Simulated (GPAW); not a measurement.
Crystal: Br.

```
Br
1.0
     3.36325   -2.32255    0.00000
     3.36325    2.32255    0.00000
     0.00000    0.00000    8.70230
Br
4
Direct
  0.36510 0.63490 0.39010
  0.13490 0.86510 0.89010
  0.63490 0.36510 0.60990
  0.86510 0.13490 0.10990
```

| Property | Result |
| --- | --- |
| Program | GPAW 26.7.0 |
| Task | relaxation of cell and atoms |
| Functional | PBEsol |
| Potentials or basis | PAW data sets generated in the run's folder for this functional |
| Cutoff | 600 eV |
| Basis | pw |
| k mesh | 5 × 5 × 3 |
| Occupations | fermi-dirac, width 0.05 eV |
| Spin | no spin polarisation |

At the start: pressure 0.4 GPa; volume 33.99 Å³/atom.

Where does the relaxation end?

Over 22 steps the energy falls by 67.1 meV/atom and the volume is 30.84 Å³/atom (-9.3 %); space group Cmce (No. 64, to 0.05 Å).

Step by step:
```csv
step,energy change (eV),largest force (eV/Å),pressure (GPa),volume (Å³)
1,0.0000,0.8866,0.39,135.95
2,-0.0367,0.5404,-0.33,136.07
3,-0.0658,0.1450,-1.24,135.84
4,-0.0766,0.0968,-1.54,135.26
5,-0.1043,0.2574,-1.95,132.94
6,-0.1408,0.4368,-1.93,128.32
7,-0.1622,0.4464,-1.39,125.50
8,-0.1923,0.2571,-0.40,123.28
9,-0.2006,0.1628,0.17,123.09
10,-0.2025,0.1537,0.13,122.95
11,-0.2305,0.1895,-0.03,120.46
12,-0.2459,0.1739,-0.03,118.85
13,-0.2498,0.1030,0.01,118.84
14,-0.2512,0.0447,0.15,118.97
15,-0.2516,0.0387,0.19,119.08
16,-0.2525,0.0512,0.25,119.31
17,-0.2547,0.0916,0.33,119.91
18,-0.2594,0.1351,0.37,121.17
19,-0.2657,0.1164,0.25,123.16
20,-0.2677,0.0542,0.11,123.89
21,-0.2682,0.0225,0.06,123.63
22,-0.2683,0.0006,0.01,123.36
```

Final structure:
```
Br
1.0
     3.59409   -2.00386    0.00002
     3.59409    2.00386   -0.00002
     0.00000   -0.00006    8.56408
Br
4
Direct
  0.34570 0.65430 0.37941
  0.15433 0.84567 0.87941
  0.65430 0.34570 0.62059
  0.84567 0.15433 0.12059
```

Caveat: the real-space grid changes only in steps as the cell moves.

Time and hardware: the PBEsol cell relaxation behind this (4 atoms in its input) took 18 min on one thread of Arm Neoverse V1. The host was shared, so the time is rough.
